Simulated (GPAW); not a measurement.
# TaTiTe4: band structure with PBEsol+U

The system is TaTiTe4.

```
CELL_PARAMETERS angstrom
3.73631 0.00000 0.00000
-1.86815 3.23574 0.00000
0.00000 0.00000 14.13278
ATOMIC_POSITIONS crystal
Ta 0.00000 0.00000 0.00000
Te 0.33333 0.66667 0.12809
Te 0.33333 0.66667 0.62290
Te 0.66667 0.33333 0.37710
Te 0.66667 0.33333 0.87191
Ti 0.00000 0.00000 0.50000
```

The cell comes from a database or a generator and needn't be the stable form of this composition.

```json
{
 "Program": "GPAW 26.7.0",
 "Task": "band structure",
 "Functional": "PBEsol",
 "Potentials or basis": "PAW data sets generated in the run's folder for this functional",
 "Cutoff": "600 eV",
 "Basis": "pw",
 "k mesh": "6 × 6 × 2",
 "Occupations": "fermi-dirac, width 0.05 eV",
 "Spin": "no spin polarisation",
 "Hubbard terms": "Ta d U = 1 eV",
 "Maxiter": "150",
 "Band path": "GMKGALHA,LM,KH",
 "Band points": "100"
}
```

* Pressure: -2.9 GPa
* Largest force: 0.232 eV/Å
* Band gap along the path: none (metal or under the smearing width)

Forces in eV/Å, atoms in the order of the input:
```
Ta   0.000  0.000  0.000
Te   0.000  0.000 -0.232
Te   0.000  0.000 -0.170
Te   0.000  0.000  0.170
Te   0.000  0.000  0.232
Ti   0.000  0.000  0.000
```

Stress tensor (GPa, compression positive):
```
-2.99  0.00  0.00
 0.00 -2.99  0.00
 0.00  0.00 -2.85
```

Levels at the corners of the path, in eV from the Fermi level:
```
point  band 20  band 21  band 22  band 23  band 24  band 25  band 26  band 27  band 28  band 29
    Γ    -0.50    -0.16    -0.01    -0.01     0.50     0.50     0.50     0.50     0.75     1.20
    M    -2.39    -1.71    -1.51    -1.21    -1.08    -0.61    -0.10     1.29     1.61     1.62
    K    -2.86    -2.86    -2.67    -1.97    -1.97     0.91     0.97     0.97     1.14     1.44
    Γ    -0.50    -0.16    -0.01    -0.01     0.50     0.50     0.50     0.50     0.75     1.20
    A    -1.41    -0.01    -0.01     0.29     0.50     0.50     0.51     0.51     0.72     1.19
    L    -2.11    -1.93    -1.72    -1.17    -0.96    -0.63    -0.08     1.30     1.61     1.62
    H    -2.83    -2.83    -2.75    -2.00    -2.00     0.91     1.09     1.09     1.14     1.26
    A    -1.41    -0.01    -0.01     0.29     0.50     0.50     0.51     0.51     0.72     1.19
    L    -2.11    -1.93    -1.72    -1.17    -0.96    -0.63    -0.08     1.30     1.61     1.62
    M    -2.39    -1.71    -1.51    -1.21    -1.08    -0.61    -0.10     1.29     1.61     1.62
    K    -2.86    -2.86    -2.67    -1.97    -1.97     0.91     0.97     0.97     1.14     1.44
    H    -2.83    -2.83    -2.75    -2.00    -2.00     0.91     1.09     1.09     1.14     1.26
```

It took 9.1 min on 1 thread of Arm Neoverse V2 (shared host), peak memory 1.2 GiB.

Caveat: spin-orbit coupling is left out, which moves the levels of the heavy elements; this functional lacks dispersion, which binds the layers, so the pressure and a relaxed spacing across them are unreliable; U without spin polarisation on a metal has little footing; the U is typed as a test and isn't derived for this compound.
